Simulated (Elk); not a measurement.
## MnSe under changes of volume

One of the cells (24.149 Å³/atom); the others are scaled copies at fixed shape and fractional positions:

```
Se Mn
1.0
     0.00000    2.89047    2.89047
     2.89047    0.00000    2.89047
     2.89047    2.89047    0.00000
Se Mn
1 1
Direct
  0.75000 0.75000 0.75000
  0.00000 0.00000 0.00000
```

| Quantity | Value |
| --- | --- |
| Program | Elk 11.2.3 (patched build) |
| Functional | PBE |
| Potentials or basis | APW+lo |
| rgkmax | 8 |
| k mesh | 8 × 8 × 8 |
| Occupations | fermi-dirac, width 0.05 eV |
| Spin | collinear spin, ferromagnetic start |
| Seed fields in the spheres | [0.0, 4.0] a.u. |

```tsv
volume (Å³/atom)	energy over the lowest point (meV/atom)	moment (μB per cell)
23.164	49.93	4.73
23.656	33.93	4.81
24.149	?	?
25.135	3.62	4.91
25.628	0.00	4.95
```

Task: What does the run at 24.149 Å³/atom give?

Result: Energy over the lowest point 20.03 meV/atom; moment 4.85 μB per cell.

Worked out: A Birch-Murnaghan fit of order 2 (a polynomial in V^(-2/3)) to the other rows has its minimum at 26.27 Å³/atom, just outside them, with B0 = V·E''(V) = 37 GPa. It gives 20.61 meV/atom at 24.149 Å³/atom, against the run's 20.03. A parabola through the other rows of the moment, of slope 0.0937 μB per Å³/atom there, gives 4.85 μB, against the run's 4.85.

Energies are extrapolated to zero smearing.

Caveats: no other magnetic states were tried; a cell with one magnetic atom can't hold antiferromagnetic order, which such compounds often take; some core charge leaks from the spheres.

Run times: 5 timed runs behind this (PBE equation of state; inputs of 2 atoms) took 4.6 to 5.1 min of wall time each (median 5 min), on 2 threads of Arm Neoverse N1. Launch command: `OMP_NUM_THREADS=2 elk`. The hosts were shared, so the times are rough.
